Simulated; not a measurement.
This script drives the Python package of the program (0.2.0).

`phonons_zrn.py`
```python
'''Lattice dynamics of ZrN in a supercell.'''

from pathlib import Path

import dft
import numpy as np

vectors = np.array([
    [3.187246, 0.0, 0.0],
    [-1.593623, 2.760236, 0.0],
    [0.0, 0.0, 5.490171],
])
crystal = (
    dft.Lattice.of(vectors)
    .atom('Zr', (1 / 3, 2 / 3, 0.25))
    .atom('Zr', (2 / 3, 1 / 3, 0.75))
    .atom('N', (0.0, 0.0, 0.0))
    .atom('N', (0.0, 0.0, 0.5))
)

# the cell itself: zone-centre modes alone
calculation = (
    crystal.calculation()
    .occupations('Gaussian', width=0.15)
    .basis(34 * dft.Ry)
    .functional('lda')
    .kpoints(10, 10, 5)
    .phonons('fd', supercell=1)
)
outcome = calculation.run(threads=1, runs_dir='runs')
folder = Path(outcome.output_folder) / 'results'
ph = outcome.phonons

for mode, w in enumerate(ph.gamma_omega_inv_cm, start=1):
    print(f'Gamma mode {mode:2d}: {w:8.1f} 1/cm  {w / 33.35641:7.3f} THz')
print(f'{ph.n_members} displaced supercells, sum-rule residual {ph.asr_residual_pre_ev_ang2:.1e} eV/A^2')
optical = np.sort(ph.gamma_omega_inv_cm)
print('imaginary modes at Gamma:', int((optical < -10).sum()), '- highest mode', round(float(optical[-1]), 1), '1/cm')
```

It is started by `python phonons_zrn.py`. How long does it take on 1 thread of Intel(R) Xeon(R) Platinum 8375C CPU @ 2.90GHz (Ice Lake) (shared host), and how much memory does it need?

It took about 25 s, with a peak of 0.58 GiB, for 1 run of the engine.

Running `python phonons_zrn.py` prints:
```text
Gamma mode  1:      0.0 1/cm    0.000 THz
Gamma mode  2:      0.0 1/cm    0.000 THz
Gamma mode  3:      0.0 1/cm    0.000 THz
Gamma mode  4:    167.6 1/cm    5.025 THz
Gamma mode  5:    167.6 1/cm    5.025 THz
Gamma mode  6:    212.4 1/cm    6.367 THz
Gamma mode  7:    419.5 1/cm   12.576 THz
Gamma mode  8:    419.5 1/cm   12.576 THz
Gamma mode  9:    441.3 1/cm   13.230 THz
Gamma mode 10:    452.5 1/cm   13.565 THz
Gamma mode 11:    452.5 1/cm   13.565 THz
Gamma mode 12:    612.2 1/cm   18.352 THz
3 displaced supercells, sum-rule residual 1.0e-04 eV/A^2
imaginary modes at Gamma: 0 - highest mode 612.2 1/cm
```

What to keep in mind:
- No spin polarisation was allowed.
- The cell isn't relaxed first, so the values belong to this volume.
- The mesh is modest for a metal, so energies can be off by several to tens of meV an atom and pressures by half a GPa or more; differences at equal mesh fare better.
- This cell is a computed structure, which may not be the phase found in nature.
- The structure is taken as given and the supercell is small; imaginary modes can come from an unrelaxed or unstable start. Phonons of metals also depend on mesh and smearing.
